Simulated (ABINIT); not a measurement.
NbRu:

```
Ru Nb
1.0
     3.00000    0.00000    0.00000
     0.00000    3.00000    0.00000
     0.00000    0.00000    3.38000
Ru Nb
1 1
Direct
  0.50000 0.50000 0.50000
  0.00000 0.00000 0.00000
```

Base run:

```yaml
Program: ABINIT 10.8.3 (patched build)
Functional: BLYP
Potentials_or_basis: JTH PAW PBE v2.0
Cutoff: 517 eV
k_mesh: 9 × 9 × 8
Occupations: fermi-dirac, width 0.05 eV
Spin: no spin polarisation
```

Its results: band gap on the k mesh none (metal or under the smearing width); pressure 23.0 GPa.

Problem. After a change of settings the same cell gave: band gap on the k mesh none (metal or under the smearing width); pressure 4.6 GPa. Which change was it?
A. functional from BLYP to PBEsol
B. functional from BLYP to SCAN
C. functional from BLYP to WC
D. functional from BLYP to r2SCAN

Solution. A.

PBEsol binds more tightly than BLYP, so the same cell stands under less pressure.

Caveats: the PAW data sets were made with another functional, which shifts forces and pressure a little.

Runs at the PBE level aren't shown here.

Cost: 10 timed runs behind this (inputs of 2 atoms) took 36 s to 2.3 min of wall time each (median 43 s), on one thread of Arm Neoverse V1. For example: WC single point, 39 s; PBEsol single point, 43 s; r2SCAN single point, 2 min; SCAN single point, 2.3 min. This isn't a like-for-like benchmark. The hosts were shared, so the times are rough.
